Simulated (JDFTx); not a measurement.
Runs of JDFTx 1.7.0 (patched build) on CaF2 (Fluorite). The structure is cubic, space group Fm-3m (No. 225). Conventional cell: a = 5.462 Å, b = 5.462 Å, c = 5.462 Å, α = 90.00°, β = 90.00°, γ = 90.00°. Ca (site symmetry m-3m) has 8 F at 2.37 Å as nearest neighbours. Around F (site symmetry -43m) lie 4 Ca at 2.37 Å. 

| task | level | potentials or basis | cell | smearing | max SCF steps | SCF threshold on the energy | solver of the electrons | further solve for the empty bands | band ratio of the Davidson solver | gap on the mesh (eV) | pressure (GPa) |
| --- | --- | --- | --- | --- | --- | --- | --- | --- | --- | --- | --- |
| single point | PBEsol | PseudoDojo-SR-PBEsol-0.4.1-standard with smoothed tails | as given | fermi-dirac 0.05 eV | 100 | 1e-09 Ha | scf | yes | - | (a) | -2.1 |
| density of states | LDA | PseudoDojo-SR-LDA-0.4.1-standard with smoothed tails | as given | gaussian 0.01 eV | 100 | 1e-08 Ha | scf | yes | - | 6.95 | -6.7 |
| single point | LDA | PseudoDojo-SR-LDA-0.4.1-standard with smoothed tails | as given | fermi-dirac 0.05 eV | 100 | 1e-09 Ha | scf | yes | - | 6.95 | -6.7 |
| single point | PBEsol | PseudoDojo-SR-PBEsol-0.4.1-standard with smoothed tails | atoms moved at random, drawn with an rms of 0.05 Å | fermi-dirac 0.05 eV | 100 | 1e-09 Ha | scf | yes | - | 7.12 | -1.8 |
| single point | LDA | PseudoDojo-SR-LDA-0.4.1-standard with smoothed tails | as given | gaussian 0.05 eV | 100 | 1e-09 Ha | scf | yes | - | 6.95 | -6.7 |

Alike in all rows: no spin polarisation; k mesh 8 × 8 × 8; cutoff (eV) 1143.

Question: Estimate the missing entries.

Answer: (a) 7.14.

Caveats: the empty levels aren't tightly converged (some runs).

A k mesh can miss the band edges.

Cost: 5 timed runs behind this (inputs of 3 atoms) needed 94 s to 21 min of wall time each (median 1.9 min), on one thread of AMD EPYC 7R43 (Zen 3) or Arm Neoverse V2. For example: LDA single point (2 runs), 1.7 to 2 min each; PBEsol single point (2 runs), 1.9 to 21 min each. Launch command: `jdftx -c 1 -i CaF2.in -o CaF2.out`. This isn't a like-for-like benchmark. The hosts were shared, so the times are rough.
